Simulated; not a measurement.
# MoPt (P-6m2): notebook

One crystal, MoPt, is run at these levels: LDA, PBE; tasks: elastic constants, phonons.

All numbers are computed with an electronic-structure code; they aren't measurements. Logs are shortened: lines on timing, memory, paths and dates and some standing lists are left out, and cuts for length are marked.

### 1 The structure

Symmetry: P-6m2, No. 187, hexagonal system. Conventional cell: a = 2.821 Å, b = 2.821 Å, c = 4.527 Å, α = 90.00°, β = 90.00°, γ = 120.00°. Pt (site symmetry -6m2) is surrounded by 6 Mo at 2.79 Å and 6 Pt at 2.82 Å. Mo (site symmetry -6m2) is surrounded by 6 Pt at 2.79 Å and 6 Mo at 2.82 Å.

The cell comes from a database or a generator and needn't be the stable form of this composition.

### 2 Elastic constants, LDA

input.yaml reads:

```yaml
crystal:
  lattice:
    - [2.8214747274, 0.0, 0.0]
    - [-1.4107373637, 2.44346879, 0.0]
    - [0.0, 0.0, 4.527088]
  atoms:
    - { symbol: Pt, position: [0.3333333333, 0.6666666667, 0.5] }
    - { symbol: Mo, position: [0.6666666667, 0.3333333333, 0.0] }
hamiltonian:
  xc: lda
  pseudopotentials: { kind: paw }
kpoints:
  mp_grid: { grid: [8, 8, 5] }
scf:
  occupations: { method: fermi_dirac, width: 0.05 }
output:
  forces: true
  stress: true
elastic:
  mode: clamped_ion
  stencil: two_point
```

Potentials or basis: built-in PAW.

Started as:

```
dft run input.yaml --threads 2 --pin off --max-ram 5632MiB --backend cpu --events-out ev --progress --plain --runs-dir out
```

What it wrote:

```text
Warning: RAYON_NUM_THREADS=2 ignored (pool sized by the plan → 2); use --threads N
Engine: dft, x86_64-unknown-linux-gnu
Pseudopotentials: kind: paw
Pseudopotential: Pt, paw, valence charge 18, recommended cutoff 420 eV (normal), Pt.paw
Pseudopotential: Mo, paw, valence charge 14, recommended cutoff 420 eV (normal), Mo.paw
Functional definition: SPW92
  exchange = slater_x
  correlation = pw_c
Crystal: 2 atoms, lattice volume = 31.211 Å³
Basis set: ecut = 420 eV, 615 PW (Γ)
Bands: 20, of which v1, the nominal top of the filled ones, is band 16 counted from 1 (15 counted from 0)
Symmetry: 12 space group operations
Space group: P-6m2 (ITA 187), of the structure as read, at distance tolerance 3.1e-5 Å
k-points: 30 of 320 (time reversal used)
Non-local potential: Pt, projectors of the file, l = 0: 3, l = 1: 2, l = 2: 2, l = 3: 1
Non-local potential: Mo, projectors of the file, l = 0: 3, l = 1: 2, l = 2: 2, l = 3: 1
PAW form: soft (Blöchl's): semilocal exchange-correlation on the pseudo side does not see the compensation charge
PAW frozen core: Pt, regenerated for the run's functional, and the local potential with it (the file was generated under x = pbe(κ = 0.804, μ = 0.2195149727645171), c = pbe(β = 0.06672455060314922))
PAW frozen core: Mo, regenerated for the run's functional, and the local potential with it (the file was generated under x = pbe(κ = 0.804, μ = 0.2195149727645171), c = pbe(β = 0.06672455060314922))
PAW one-centre angular grid: Pt, 590 points (default); XC on 64 Gauss nodes
PAW one-centre angular grid: Mo, 590 points (default); XC on 64 Gauss nodes
Initial density: superposition of atomic densities (neutral atoms: chi_scale 0, normalization atom), corrected by the library's trained network
Initial wavefunctions: pseudopotential atomic-orbital guess
Functional: x = slater, c = lda
SCF iter   1: F=—  HF=-17088.147243 eV  |F-HF|=—  |Δ(HF+E_count)|=         —  Δρ=9.87e-3  dr2=1.56e-2  ethr=1.77e-3  ⟨swp⟩=5.2  Hψ=2446  notcnv=0
preconditioner: auto → none  [metal: Δε(μ)=0.050 eV  Ē_g=6.171 eV  σ=0.050 eV  W_gap=0.24  n_scr=8 (ndim 8)  ℏωp=26.6 eV  f_vac=0.000  D(μ)=2.61/eV (n_scr^D=34)  sad-step TF]
SCF iter   2: F=—  HF=-17088.147729 eV  |F-HF|=—  |Δ(HF+E_count)|=   4.86e-4  Δρ=5.73e-3  dr2=6.30e-3  ethr=4.88e-5  ⟨swp⟩=1.7  Hψ=904  notcnv=0
SCF iter   3: F=—  HF=-17088.147318 eV  |F-HF|=—  |Δ(HF+E_count)|=   4.11e-4  Δρ=5.17e-4  dr2=5.21e-5  ethr=1.97e-5  ⟨swp⟩=1.0  Hψ=600  notcnv=0
SCF iter   4: F=—  HF=-17088.147311 eV  |F-HF|=—  |Δ(HF+E_count)|=   7.25e-6  Δρ=1.69e-4  dr2=5.22e-6  ethr=1.63e-7  ⟨swp⟩=2.2  Hψ=1006  notcnv=0
SCF iter   5: F=—  HF=-17088.147310 eV  |F-HF|=—  |Δ(HF+E_count)|=   1.41e-6  Δρ=5.75e-5  dr2=7.81e-7  ethr=1.63e-8  ⟨swp⟩=2.4  Hψ=877  notcnv=0
SCF iter   6: F=—  HF=-17088.147311 eV  |F-HF|=—  |Δ(HF+E_count)|=   9.74e-7  Δρ=1.35e-5  dr2=6.35e-8  ethr=2.44e-9  ⟨swp⟩=2.5  Hψ=907  notcnv=0
SCF iter   7: F=—  HF=-17088.147310 eV  |F-HF|=—  |Δ(HF+E_count)|=   1.21e-8  Δρ=3.88e-6  dr2=2.06e-9  ethr=1.98e-10  ⟨swp⟩=2.3  Hψ=1029  notcnv=0
SCF iter   8: F=—  HF=-17088.147310 eV  |F-HF|=—  |Δ(HF+E_count)|=  5.06e-10  Δρ=3.00e-7  dr2=2.57e-11  ethr=6.45e-12  ⟨swp⟩=2.1  Hψ=943  notcnv=0
SCF iter   9: F=—  HF=-17088.147310 eV  |F-HF|=—  |Δ(HF+E_count)|=  3.64e-12  Δρ=4.36e-8  dr2=4.11e-13  ethr=8.02e-14 (applied; sched 1.00e-12)  ⟨swp⟩=1.9  Hψ=767  notcnv=0
SCF iter  10: F=-17088.147310 eV  HF=-17088.147310 eV  |F-HF|=0.00e0  |Δ(HF+E_count)|=  3.64e-12  Δρ=3.80e-9  dr2=2.15e-15  ethr=1.00e-12  ⟨swp⟩=4.0  Hψ=1943  notcnv=0
SCF 1 converged in 10 iterations: F = -17088.147310 eV  dr2 = 2.15e-15
Crystal: 2 atoms, lattice volume = 31.148 Å³
Basis set: ecut = 420 eV, 603 PW (Γ)
Symmetry: 4 space group operations
k-points: 63 of 320 (time reversal used)
Initial density: handed on by an earlier stage of this run
Initial wavefunctions: those handed on with the density
iter 1 solved again at ethr=9.78e-7 eV; its pass at ethr=3.10e-3 eV (dr2=3.13e-4 eV) is discarded
SCF iter   1: F=—  HF=-17088.154004 eV  |F-HF|=—  |Δ(HF+E_count)|=         —  Δρ=6.82e-4  dr2=3.07e-4  ethr=9.78e-7  ⟨swp⟩=2.3  Hψ=6137  notcnv=0
preconditioner: auto → none  [metal: Δε(μ)=0.013 eV  Ē_g=6.190 eV  σ=0.050 eV  W_gap=0.06  n_scr=8 (ndim 8)  ℏωp=26.6 eV  f_vac=0.000  D(μ)=2.62/eV (n_scr^D=34)]
SCF iter   2: F=—  HF=-17088.153974 eV  |F-HF|=—  |Δ(HF+E_count)|=   3.01e-5  Δρ=2.43e-4  dr2=2.84e-5  ethr=9.60e-7  ⟨swp⟩=1.0  Hψ=1260  notcnv=0
SCF iter   3: F=—  HF=-17088.153970 eV  |F-HF|=—  |Δ(HF+E_count)|=   4.51e-6  Δρ=5.89e-5  dr2=2.10e-6  ethr=8.87e-8  ⟨swp⟩=1.0  Hψ=1261  notcnv=0
SCF iter   4: F=—  HF=-17088.153974 eV  |F-HF|=—  |Δ(HF+E_count)|=   4.16e-6  Δρ=1.27e-5  dr2=3.73e-8  ethr=6.57e-9  ⟨swp⟩=2.2  Hψ=1864  notcnv=0
SCF iter   5: F=—  HF=-17088.153974 eV  |F-HF|=—  |Δ(HF+E_count)|=   1.35e-8  Δρ=2.93e-6  dr2=1.16e-9  ethr=1.16e-10  ⟨swp⟩=2.3  Hψ=2101  notcnv=0
[... 43 lines left out ...]
SCF iter   4: F=—  HF=-17088.147264 eV  |F-HF|=—  |Δ(HF+E_count)|=  5.09e-11  Δρ=8.62e-7  dr2=7.01e-11  ethr=7.48e-12  ⟨swp⟩=2.0  Hψ=3135  notcnv=0
SCF iter   5: F=—  HF=-17088.147264 eV  |F-HF|=—  |Δ(HF+E_count)|=    0.00e0  Δρ=2.48e-7  dr2=6.38e-11  ethr=2.19e-13 (applied; sched 1.00e-12)  ⟨swp⟩=2.1  Hψ=2827  notcnv=0
SCF iter   6: F=—  HF=-17088.147264 eV  |F-HF|=—  |Δ(HF+E_count)|=  3.64e-12  Δρ=8.75e-8  dr2=1.74e-12  ethr=1.99e-13 (applied; sched 1.00e-12)  ⟨swp⟩=2.0  Hψ=2614  notcnv=0
SCF iter   7: F=-17088.147264 eV  HF=-17088.147264 eV  |F-HF|=0.00e0  |Δ(HF+E_count)|=    0.00e0  Δρ=1.70e-8  dr2=2.53e-14  ethr=1.00e-12  ⟨swp⟩=4.0  Hψ=6093  notcnv=0
SCF 6 converged in 7 iterations: F = -17088.147264 eV  dr2 = 2.53e-14
iter 1 solved again at ethr=4.25e-11 eV; its pass at ethr=3.10e-3 eV (dr2=1.36e-8 eV) is discarded
SCF iter   1: F=—  HF=-17088.147264 eV  |F-HF|=—  |Δ(HF+E_count)|=         —  Δρ=4.46e-5  dr2=1.36e-8  ethr=4.25e-11  ⟨swp⟩=2.2  Hψ=9053  notcnv=0
SCF iter   2: F=—  HF=-17088.147264 eV  |F-HF|=—  |Δ(HF+E_count)|=   1.95e-7  Δρ=2.23e-5  dr2=3.25e-9  ethr=4.24e-11  ⟨swp⟩=1.0  Hψ=1860  notcnv=0
SCF iter   3: F=—  HF=-17088.147264 eV  |F-HF|=—  |Δ(HF+E_count)|=   6.51e-8  Δρ=7.34e-7  dr2=8.22e-11  ethr=1.02e-11  ⟨swp⟩=1.0  Hψ=1860  notcnv=0
SCF iter   4: F=—  HF=-17088.147264 eV  |F-HF|=—  |Δ(HF+E_count)|=  3.64e-12  Δρ=3.09e-8  dr2=1.57e-13  ethr=2.57e-13 (applied; sched 1.00e-12)  ⟨swp⟩=2.1  Hψ=3030  notcnv=0
SCF iter   5: F=—  HF=-17088.147264 eV  |F-HF|=—  |Δ(HF+E_count)|=  3.64e-12  Δρ=1.08e-8  dr2=1.04e-13  ethr=1.00e-12  ⟨swp⟩=4.0  Hψ=6079  notcnv=0
SCF iter   6: F=-17088.147264 eV  HF=-17088.147264 eV  |F-HF|=3.64e-12  |Δ(HF+E_count)|=    0.00e0  Δρ=4.16e-9  dr2=5.17e-15  ethr=1.00e-12  ⟨swp⟩=4.0  Hψ=5807  notcnv=0
SCF 7 converged in 6 iterations: F = -17088.147264 eV  dr2 = 5.17e-15
SCF converged after 10 iterations
Free energy (F): -17088.147310 eV
Harris-Foulkes:  -17088.147310 eV  (|F-HF|=0.00e0)
Internal energy: -17088.126056 eV  (E = F + TS)
E sigma→0 (E₀):  -17088.136683 eV
Entropy (-TS):   -0.021255 eV (-10.627 meV/atom)
Fermi energy:    21.729907 eV
--- Per-component energies (eV) ---
  E_band       = -214.385668
  E_kinetic    = 1077.867754
  E_local      = -2376.430854  (includes V_loc(G=0)·N_el)
  E_nonlocal   = 353.142565
  E_hartree    = 851.999392
  E_xc         = -442.714802
  E_vxc        = -531.263518  (∫ρ·V_xc dr)
  E_paw        = -12266.435537  (= ΣΔE_a)
  E_vpaw       = -441.700608  (= ΣTr[D̂ρ^β])
  E_aug_tail   = 0.000207  (compensation charges beyond the density's cutoff)
  E_ewald      = -4286.491468
  E_core_change = 0.936686  (= ΣΔE_core)
  E_smearing   = -0.021255  (= −TS)
  E_closure    = -0.000000  (closes the sum)
  Σ components = -17088.147310   (vs F -17088.147310, Δ=0.00e0)
--- Forces (eV/Å), atoms counted from 1 ---
  atom   1  Pt     0.00000000     0.00000000     0.00000000
  atom   2  Mo    -0.00000000    -0.00000000     0.00000000
  max |Σ_I F_I| component: 1.85e-17 eV/Å
--- Stress (GPa, compression-positive) ---
      -17.345753       0.000000       0.000000
        0.000000     -17.345753       0.000000
        0.000000       0.000000     -12.599913
  P = ⅓ Tr σ = -15.7638 GPa (-157.638 kbar)
--- Band table (eV; the first three rows and the last of 30) ---
  k-point 0: bands = ["-77.5104", "-39.2956", "-31.7167", "-31.4167", "-31.4167", "-13.5537", "-12.7922", "-12.7922", "12.3365", "15.3079", "17.7980", "17.7980", "19.2143", "19.2335", "19.2335", "21.0380", "21.0380", "21.9472", "23.7639", "23.7639"]
  k-point 1: bands = ["-77.5104", "-39.2965", "-31.7138", "-31.4166", "-31.4166", "-13.5650", "-12.7924", "-12.7924", "12.6731", "15.4690", "17.7417", "17.7417", "18.8846", "19.1538", "19.1538", "20.8660", "21.2569", "21.2569", "23.7750", "23.7750"]
  k-point 2: bands = ["-77.5104", "-39.2980", "-31.7091", "-31.4166", "-31.4166", "-13.5832", "-12.7927", "-12.7927", "13.3421", "15.9485", "17.6716", "17.6716", "17.7887", "19.0007", "19.0007", "19.7194", "21.6896", "21.6896", "23.7069", "23.7069"]
  k-point 29: bands = ["-77.4918", "-39.1260", "-31.6725", "-31.6615", "-31.5828", "-13.6257", "-13.3919", "-13.3557", "16.0342", "16.4305", "16.8264", "17.2078", "18.0221", "19.6551", "20.7895", "21.3832", "22.0535", "23.7845", "26.9662", "28.0289"]
--- Elastic constants: 3 strain directions × 2 members + reference (group order 12) ---
  dense FFT box of the reference and of every strained cell: 20×20×32
  strains applied: 11, 33, 23; error gains: componentwise 1.00 (the most a stress slope's error grows in a printed constant), spectral 1.41 (1 for all six strains in a standard setting)
  C = ∂σ_k/∂η_j (tension-positive GPa; Voigt order 11 22 33 23 13 12):
       240.409    264.009    158.962      0.000      0.000      0.000
       264.009    240.409    158.962      0.000      0.000      0.000
       163.675    163.675    430.132      0.000      0.000      0.000
         0.000      0.000      0.000    125.691      0.000      0.000
         0.000      0.000      0.000      0.000    125.691      0.000
        -0.000      0.000     -0.000      0.000      0.000    -11.800
  reference stress σ⁰ (GPa):     17.346     17.346     12.600     -0.000     -0.000     -0.000
  C* (energy form; C + prestress term) asymmetry max|C*_kj − C*_jk| = 3.277e-2 GPa — a small one proves nothing (zero by symmetry where the batch's group is 432, −43m or m−3m); a large one is finite-difference/SCF noise where every solve meets its electron count
  moduli (Voigt/Reuss/Hill, GPa): K = 231.58/229.24/230.41   G = 69.54/-34.45/17.55   E = 51.33   ν = 0.463
  mechanically stable: NO (min eigenvalue of sym C = -23.60 GPa)
  strain η (Voigt 11):  stress-route row diagonal C_11 = 240.41 GPa, energy-path curvature d²(F+E_count+ΔE)/dδ²/Ω₀ = 240.29 GPa
         δ    σ_11 (GPa)             F (eV)   n_scf  n_hpsi   n_pw
    -2.000e-3      16.8577      -17088.1539738       9   21414    619
     2.000e-3      17.8194      -17088.1404580       6   16235    619
  strain η (Voigt 33):  stress-route row diagonal C_33 = 430.13 GPa, energy-path curvature d²(F+E_count+ΔE)/dδ²/Ω₀ = 429.92 GPa
         δ    σ_33 (GPa)             F (eV)   n_scf  n_hpsi   n_pw
    -2.000e-3      11.7352      -17088.1520520       8   10923    619
     2.000e-3      13.4557      -17088.1422350       6    7922    623
  strain η (Voigt 23):  stress-route row diagonal C_44 = 125.69 GPa, energy-path curvature d²(F+E_count+ΔE)/dδ²/Ω₀ = 118.18 GPa
         δ    σ_23 (GPa)             F (eV)   n_scf  n_hpsi   n_pw
    -2.000e-3      -0.2514      -17088.1472641       7   29183    619
     2.000e-3       0.2514      -17088.1472641       6   28321    619
```

Wall time 20 s (2 threads of Intel Xeon at 2.50GHz (Skylake/Cascade Lake), shared host); peak memory 0.4 GiB.

Results:

| Item | Value |
| --- | --- |
| Free energy | -17088.1473 eV |
| Pressure | -15.8 GPa |
| Band gap on the k mesh | none (metal or under the smearing width) |
| Voigt bulk modulus | 232 GPa |

Elastic tensor in Voigt notation (GPa, ions clamped, in the Cartesian axes of the cell as first typed):
```
240 264 159   0   0   0
264 240 159   0   0   0
164 164 430   0   0   0
  0   0   0 126   0   0
  0   0   0   0 126   0
  0   0   0   0   0 -12
```

Caveat: the cell is more than 3 GPa from zero pressure, which shifts response properties; the elastic tensor has a negative eigenvalue, so either the cell is unstable as it stands or the mesh is too thin; so large a pressure means that the cell lies far from this level's equilibrium, or that cutoff or potentials fall short; the PAW data sets come from PBE, with cores solved anew for the run's functional, which leaves a small shift of forces and pressure. Spin-orbit coupling is left out, which matters for the levels of Pt.

### 3 Phonons, PBE

Edit input.yaml of step 2 so:

```diff
@@ -9,3 +9,3 @@
 hamiltonian:
-  xc: lda
+  xc: pbe
   pseudopotentials: { kind: paw }
@@ -15,7 +15,3 @@
   occupations: { method: fermi_dirac, width: 0.05 }
-output:
-  forces: true
-  stress: true
-elastic:
-  mode: clamped_ion
-  stencil: two_point
+phonons:
+  method: dfpt
```

Potentials or basis: built-in PAW.

Started as:

```
dft run input.yaml --threads 2 --pin off --max-ram 5632MiB --backend cpu --events-out ev --progress --plain --runs-dir out
```

What it wrote:

```text
Warning: RAYON_NUM_THREADS=2 ignored (pool sized by the plan → 2); use --threads N
zone centre: on kpoints.mp_grid the ground state, and the responses unless they are solved on pairs of k-points, stand on 63 of the mesh's 320 k-points, reduced under 4 symmetry operations, with k and −k counted as one. Each operation leaves every solved displacement unchanged or reverses it
[... 4 set-up lines as earlier in the session ...]
Functional definition: PBE
  parameter kappa = 0.804
  parameter beta = 0.06672455060314922
  exchange = pbe_x(kappa = kappa, mu = beta*pi^2/3)
  correlation = pbe_c(beta = beta)
Crystal: 2 atoms, lattice volume = 31.211 Å³
Basis set: ecut = 420 eV, 615 PW (Γ), exchange–correlation on 40×40×64 points (8 copies of the dense FFT grid, shifted against one another)
Bands: 20, of which v1, the nominal top of the filled ones, is band 16 counted from 1 (15 counted from 0)
[... 1 set-up line as earlier in the session ...]
k-points: 63 of 320 (irreducible under 4 space group operations, time reversal used)
[... 7 set-up lines as earlier in the session ...]
Functional: x = pbe(κ = 0.804, μ = 0.2195149727645171), c = pbe(β = 0.06672455060314922)
SCF iter   1: F=—  HF=-17479.357259 eV  |F-HF|=—  |Δ(HF+E_count)|=         —  Δρ=7.83e-3  dr2=1.80e-2  ethr=1.77e-3  ⟨swp⟩=5.1  Hψ=5083  notcnv=0
preconditioner: auto → none  [metal: Δε(μ)=0.053 eV  Ē_g=6.154 eV  σ=0.050 eV  W_gap=0.25  n_scr=8 (ndim 8)  ℏωp=26.6 eV  f_vac=0.000  D(μ)=2.47/eV (n_scr^D=34)  sad-step TF]
SCF iter   2: F=—  HF=-17479.360083 eV  |F-HF|=—  |Δ(HF+E_count)|=   2.82e-3  Δρ=5.22e-3  dr2=1.15e-2  ethr=5.62e-5  ⟨swp⟩=1.3  Hψ=1800  notcnv=0
SCF iter   3: F=—  HF=-17479.360103 eV  |F-HF|=—  |Δ(HF+E_count)|=   2.00e-5  Δρ=8.57e-4  dr2=7.02e-5  ethr=3.60e-5  ⟨swp⟩=1.0  Hψ=1262  notcnv=0
SCF iter   4: F=—  HF=-17479.360132 eV  |F-HF|=—  |Δ(HF+E_count)|=   2.89e-5  Δρ=1.69e-4  dr2=1.72e-5  ethr=2.19e-7  ⟨swp⟩=2.0  Hψ=1810  notcnv=0
SCF iter   5: F=—  HF=-17479.360130 eV  |F-HF|=—  |Δ(HF+E_count)|=   2.27e-6  Δρ=3.78e-5  dr2=4.53e-7  ethr=5.38e-8  ⟨swp⟩=2.5  Hψ=2068  notcnv=0
SCF iter   6: F=—  HF=-17479.360130 eV  |F-HF|=—  |Δ(HF+E_count)|=   2.83e-7  Δρ=8.25e-6  dr2=7.16e-9  ethr=1.42e-9  ⟨swp⟩=2.2  Hψ=1781  notcnv=0
SCF iter   7: F=—  HF=-17479.360130 eV  |F-HF|=—  |Δ(HF+E_count)|=   4.13e-9  Δρ=1.37e-6  dr2=2.60e-10  ethr=2.24e-11  ⟨swp⟩=2.6  Hψ=2148  notcnv=0
SCF iter   8: F=-17479.360130 eV  HF=-17479.360130 eV  |F-HF|=0.00e0  |Δ(HF+E_count)|=  1.56e-10  Δρ=2.02e-7  dr2=6.14e-12  ethr=1.00e-12  ⟨swp⟩=4.2  Hψ=5956  notcnv=0
SCF 1 converged in 8 iterations: F = -17479.360130 eV  dr2 = 6.14e-12
DFPT response loops at Γ: preconditioner auto → Kerker (q_TF=auto, 2.740 Å⁻¹) (partly filled bands, converged f_vac=0.000); β = 1.00, the filter's whole step (`scf.mixing.beta` (0.50) is not read by the response loops under this deck's `scf.mixing.preconditioner`; to damp them name `kerker` or `kerker_dos`, under which they read `scf.mixing.beta`, and type it under 1.00, their step now; both keys bind the ground state too); Broyden in place of MSR1
SCF converged after 8 iterations
Free energy (F): -17479.360130 eV
Harris-Foulkes:  -17479.360130 eV  (|F-HF|=0.00e0)
Internal energy: -17479.339110 eV  (E = F + TS)
E sigma→0 (E₀):  -17479.349620 eV
Entropy (-TS):   -0.021020 eV (-10.510 meV/atom)
Fermi energy:    22.058395 eV
--- Per-component energies (eV) ---
  E_band       = -204.225624
  E_kinetic    = 1077.721638
  E_local      = -2363.888184  (includes V_loc(G=0)·N_el)
  E_nonlocal   = 341.106009
  E_hartree    = 852.501814
  E_xc         = -445.547401
  E_vxc        = -532.233508  (∫ρ·V_xc dr)
  E_paw        = -12654.741762  (= ΣΔE_a)
  E_vpaw       = -431.935343  (= ΣTr[D̂ρ^β])
  E_aug_tail   = 0.000243  (compensation charges beyond the density's cutoff)
  E_ewald      = -4286.491468
  E_smearing   = -0.021020  (= −TS)
  E_closure    = 0.000000  (closes the sum)
  Σ components = -17479.360130   (vs F -17479.360130, Δ=0.00e0)
--- Band table (eV; the first three rows and the last of 63) ---
  k-point 0: bands = ["-77.0610", "-39.1119", "-31.3673", "-31.0757", "-31.0757", "-13.3199", "-12.5577", "-12.5577", "12.7176", "15.6514", "18.1414", "18.1414", "19.5471", "19.5661", "19.5661", "21.3676", "21.3676", "22.2634", "24.1003", "24.1003"]
  k-point 1: bands = ["-77.0610", "-39.1129", "-31.3644", "-31.0757", "-31.0757", "-13.3310", "-12.5578", "-12.5578", "13.0542", "15.8123", "18.0855", "18.0855", "19.2175", "19.4859", "19.4859", "21.1954", "21.5860", "21.5860", "24.1113", "24.1113"]
  k-point 2: bands = ["-77.0610", "-39.1143", "-31.3598", "-31.0757", "-31.0757", "-13.3489", "-12.5582", "-12.5582", "13.7241", "16.2906", "18.0160", "18.0160", "18.1264", "19.3325", "19.3325", "20.0547", "22.0158", "22.0158", "24.0449", "24.0449"]
  k-point 62: bands = ["-77.0440", "-38.9600", "-31.3265", "-31.3173", "-31.2060", "-13.3761", "-13.1776", "-12.9960", "16.3563", "16.4648", "17.1879", "17.8622", "18.1110", "19.9165", "21.0407", "21.3301", "22.6145", "23.8828", "25.7311", "27.7985"]
--- Phonons (Γ-DFPT): 4 representative perturbations + reference, on 63 of 320 k-points (Σ response iterations 12) ---
  k mesh reduced under 4 symmetry operations, with k and −k counted as one. Each operation leaves every solved displacement unchanged or reverses it
  ASR residual: 5.211e-5 → 0.000e0 eV/Å²; symmetrization residual: 2.525e-6 eV/Å²
  ASR residual per site (eV/Å²): 3.85e-5 5.21e-5
  Γ frequencies (cm⁻¹): 0.00 0.00 0.00 145.07 145.07 204.35
  non-analytic LO–TO correction: not included (Born effective charges unavailable; polar crystals: no LO–TO splitting at Γ)
```

It took 17 s on 2 threads of Intel Xeon at 2.50GHz (Skylake/Cascade Lake), shared host; peak memory 0.47 GiB.

What came out:

```yaml
Free_energy: -17479.3601 eV
Band_gap_on_the_k_mesh: none (metal or under the smearing width)
Highest_phonon_frequency_at_Γ: 204 cm⁻¹
```

Phonon frequencies in cm⁻¹ (negative: imaginary):
| q point | frequencies |
| --- | --- |
| (0.000, 0.000, 0.000) | 0 0 0 145 145 204 |
